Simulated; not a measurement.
**Fixed-spin-moment curve of LaNi (Cmcm)**

Geometry: a structure from the Materials Project; nothing is relaxed.

Functional, mesh and filling: PBE, 7×7×6 k mesh, Fermi–Dirac smearing of 0.08 eV. PAW means the program on its default frozen-core files; LAPW is all-electron LAPW. Site moments are integrated in spheres about the atoms, whose radii differ between the methods.

The first input and its command:

```yaml
crystal:
  lattice:
    - [1.90498144, -5.45213575, 0.0]
    - [1.90498144, 5.45213575, 0.0]
    - [0.0, 0.0, 4.36346257]
  atoms:
    - { symbol: La, position: [0.86654421, 0.13345579, 0.75] }
    - { symbol: La, position: [0.13345579, 0.86654421, 0.25] }
    - { symbol: Ni, position: [0.57280417, 0.42719583, 0.75], spin: 1.5 }
    - { symbol: Ni, position: [0.42719583, 0.57280417, 0.25], spin: 1.5 }
magnetization:
  spin_polarized: true
kpoints:
  mp_grid: { grid: [7, 7, 6] }
scf:
  occupations: { method: fermi_dirac, width: 0.08 }
  lower_state_search: "off"
hamiltonian:
  xc: pbe
  pseudopotentials: { kind: paw }
output:
  forces: true
  stress: true
  eigenvalues: true
  populations: true
  dos: { projected: true, de: 0.1, e_range: [-8, 5] }
  write_density: true
  write_potential: true
  elf: true
  volumetric_format: npy
```

Command: `dft run input.yaml --threads 2 --pin off --max-ram 6144MiB --backend cpu --events-out ev --progress --plain --runs-dir out`

The input for «total moment held at 1 μB» by PAW differs from it in these lines, output keys apart:

```diff
-    - { symbol: Ni, position: [0.57280417, 0.42719583, 0.75], spin: 1.5 }
-    - { symbol: Ni, position: [0.42719583, 0.57280417, 0.25], spin: 1.5 }
+    - { symbol: Ni, position: [0.57280417, 0.42719583, 0.75], spin: 0.5 }
+    - { symbol: Ni, position: [0.42719583, 0.57280417, 0.25], spin: 0.5 }
+  initial_magnetization: 1.0
+  spin_locking: { lock_magnetization: hard }
```

The input for «total moment held at 0.7 μB» by LAPW differs from it in these lines, output keys apart:

```diff
-    - { symbol: Ni, position: [0.57280417, 0.42719583, 0.75], spin: 1.5 }
-    - { symbol: Ni, position: [0.42719583, 0.57280417, 0.25], spin: 1.5 }
+    - { symbol: Ni, position: [0.57280417, 0.42719583, 0.75], spin: 0.35 }
+    - { symbol: Ni, position: [0.42719583, 0.57280417, 0.25], spin: 0.35 }
+  initial_magnetization: 0.7
+  spin_locking: { lock_magnetization: hard }
-  pseudopotentials: { kind: paw }
+  pseudopotentials: { kind: all_electron, lapw: { basis_error: 0.001 } }
```

Each run fixes M = N↑ − N↓ with two Fermi levels; the holding field B = (E_F↑ − E_F↓)/2μB is the slope of the free energy against M over μB. Energies count from each method's free run. The held moment starts spread evenly over Ni3, Ni4.

The free PAW run: The moments died out: the run ends unmagnetised.

```
M (μB/cell)  ΔF PAW (meV/cell)  ΔF LAPW (meV/cell)  B, PAW (T)  largest site moment, PAW (μB)  pressure, PAW (GPa)
       0.00                0.0                 0.0           –                           0.00                  1.3
       0.20               +3.5                   –        +611                           0.02                  1.3
       0.40              +14.4                   –       +1274                           0.05                  1.3
       0.70              +45.9               +45.9       +2368                           0.09                  1.3
       1.00              +96.6                   –       +3469                           0.12                  1.4
       1.50             +222.9              +222.9       +5287                           0.18                  1.7
       2.00             +408.6                   –       +7670                           0.24                  2.0
       2.80             +844.3                   –      +10862                           0.41                  2.6
```

Question: The unpolarised density of states at the Fermi level, averaged over the smearing, is 3.91 states/eV per cell. What Stoner enhancement follows from the smallest held moment?

Answer: S = M/(μB·B·N) = 0.20/(0.0354 eV × 3.91/eV) ≈ 1.4, so I·N/2 ≈ 0.31; the Stoner criterion for ferromagnetism asks for 1. On this mesh S is a rough figure.

Question: Fit ΔF = E₀ + a₂M² + a₄M⁴ to the PAW points up to M = 2.00 μB, leaving out M = 0.40. What does the fit give, and how well does it predict the point left out?

Answer: E₀ = -0.4 meV, a₂ = +95.08 meV/μB², a₄ = +1.797 meV/μB⁴, with a worst miss of 0.8 meV. At M = 0.40 it gives +14.9 meV against the computed +14.4. Since a₂ > 0 the fit has its minimum at M = 0.

Question: Check μB·B = dF/dM between M = 0.20 and 0.40 μB with the PAW numbers.

Answer: ΔF/ΔM = +10.8 meV / 0.20 = +54.2 meV per μB, which is +937 T with μB = 0.05788 meV/T. The mean of the two holding fields is +943 T. The slope equals the mean of B over the step, so the two agree where B(M) is nearly straight between its ends, and here they lie within a tenth of each other.

Separate runs put a uniform field on the spins (g = 2):

```
field (T)  M PAW (μB/cell)  M LAPW (μB/cell)
      500            0.164                 –
     1000            0.320             0.320
```

The runs typed with the search for lower states off end where their start leads. Spin–orbit coupling is left out although heavy atoms are present. The magnetic state is the one that this cell and start allow. It needn't be the compound's measured order, which may need a larger cell or be absent.

Timing: 17 timed runs behind this (inputs of 4 atoms) took 9.3 s to 2.3 min of wall time each (median 26 s), on 2 threads of Arm Neoverse V2. The hosts were shared, so the times are rough. The program was a development build.
